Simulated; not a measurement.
Crystal: YbNi2.

```
Yb Ni
1.0
     0.00000    3.54950    3.54950
     3.54950    0.00000    3.54950
     3.54950    3.54950    0.00000
Yb Ni
2 4
Direct
  0.75000 0.75000 0.75000
  0.50000 0.50000 0.50000
  0.12500 0.62500 0.12500
  0.12500 0.12500 0.62500
  0.62500 0.12500 0.12500
  0.12500 0.12500 0.12500
```

Program: an electronic-structure code. Alike in all runs: task band structure; potentials or basis built-in PAW; cell as given; k mesh 7 × 7 × 7; cutoff (eV) 420; smearing fermi-dirac 0.05 eV.

Task: Order these runs on this cell by their pressure, lowest first.
A. level BPBE; spin collinear, ferromagnetic start
B. level LDA; spin non-collinear, ferromagnetic start, SOC
C. level RPBE; spin collinear, ferromagnetic start

Result: B (-10.2 GPa), A (1.7 GPa), C (6.1 GPa).

Caveats: the PAW data sets come from PBE, with cores solved anew for the run's functional, which leaves a small shift of forces and pressure; the starting moments weren't kept; the thresholds are loose for stress (some runs).

Runs at the PBE level aren't shown here.

Wall time of the runs with 6 atoms in the input: BPBE band structure, 51 s; RPBE band structure, 51 s; LDA band structure with spin-orbit coupling, 13 min. They ran on 2 threads of Arm Neoverse V2. This isn't a like-for-like benchmark. The hosts were shared with other jobs. The program was a development build.
